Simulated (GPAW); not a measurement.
Runs of GPAW 26.7.0 on Li2Se. Symmetry: Fm-3m, No. 225, cubic system. Conventional cell: a = 6.005 Å, b = 6.005 Å, c = 6.005 Å, α = 90.00°, β = 90.00°, γ = 90.00°. Se (site symmetry m-3m) has 8 Li at 2.60 Å as nearest neighbours. Li (site symmetry -43m) has 4 Se at 2.60 Å as nearest neighbours. 

| level | gap on the mesh (eV) | pressure (GPa) | relaxed volume (Å³/atom) |
| --- | --- | --- | --- |
| PBEsol+D3(BJ) | 2.75 | 0.0 | 16.54 |
| PBEsol+D3(BJ)+ATM | 2.76 | 0.0 | (b) |
| PBEsol+D4 | (a) | 0.1 | 17.26 |
| PBEsol | 2.81 | 0.0 | (c) |
| PBEsol+D3 | 2.77 | 0.0 | 16.78 |

Alike in all rows: task relaxation of cell and atoms; potentials or basis PAW data sets generated in the run's folder for this functional, pw; no spin polarisation; cell relaxed; k mesh 8 × 8 × 8; cutoff (eV) 800; smearing fermi-dirac 0.05 eV.

Task: Estimate the missing entries.

Result: (a) 2.80; (b) 16.68; (c) 17.58.

Caveats: the real-space grid changes only in steps as the cell moves.

A k mesh can miss the band edges, and the runs leave out spin-orbit coupling on Se.

Run times: 5 timed runs behind this (inputs of 3 atoms) took 52 s to 1.7 min of wall time each (median 70 s), on one thread of Arm Neoverse V1. Of these: PBEsol cell relaxation, 52 s; PBEsol+D4 cell relaxation, 1.7 min. This isn't a like-for-like benchmark. The hosts were shared with other jobs.
